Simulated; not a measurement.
Crystal: NiTe (Imgreite).

```
CELL_PARAMETERS angstrom
3.95700 0.00000 0.00000
-1.97850 3.42686 0.00000
0.00000 0.00000 5.35400
ATOMIC_POSITIONS crystal
Te 0.66667 0.33333 0.75000
Te 0.33333 0.66667 0.25000
Ni 0.00000 0.00000 0.50000
Ni 0.00000 0.00000 0.00000
```

| Property | Result |
| --- | --- |
| Program | unnamed code |
| Task | single point |
| Functional | PBE |
| Potentials or basis | built-in PAW |
| Cutoff | 420 eV (not typed: the program's choice for these potentials) |
| k mesh | 8 × 8 × 5 |
| Occupations | fermi-dirac, width 0.05 eV |
| Spin | collinear spin, ferromagnetic start |
| Starting moments | [0.0, 0.0, 1.0, 1.0] μB |

On this cell: pressure 2.9 GPa; largest force under 0.003 eV/Å; net moment 0.00 μB per cell; band gap on the k mesh none (metal or under the smearing width).

The same run follows on a disturbed copy (atoms moved at random, drawn with an rms of 0.05 Å):

```
Te Ni
1.0
     3.95700    0.00000    0.00000
    -1.97850    3.42686    0.00000
     0.00000    0.00000    5.35400
Te Ni
2 2
Cartesian
  1.9879 1.1479 4.0606
  0.0167 2.2577 1.3840
  -0.0070 0.0306 2.6582
  0.0262 0.0292 0.0247
```

Question: What does the disturbed cell give?

Answer: The energy (extrapolated to zero smearing) moves by +4.6 meV/atom; pressure 3.1 GPa; largest force 0.353 eV/Å; net moment 0.00 μB per cell; band gap on the k mesh none (metal or under the smearing width).

Forces in eV/Å, atoms in the order of the input:
```
Te   0.022  0.046 -0.107
Te  -0.047  0.307 -0.130
Ni   0.057 -0.192  0.291
Ni  -0.032 -0.161 -0.053
```

Stress tensor (GPa, compression positive):
```
 3.79  0.09 -0.03
 0.09  4.34 -0.17
-0.03 -0.17  1.10
```

Caveats: the starting moments weren't kept.

Of two timed runs behind this (PBE single point; inputs of 4 atoms), the shorter took 11 s of wall time and the longer 1.7 min, on one thread of Intel Xeon at 2.3 GHz. Launch command: `dft run input.yaml --threads 1 --pin off --max-ram 3584MiB --backend cpu --events-out ev --progress --plain --runs-dir out`. The hosts were shared, and the program was a development build.
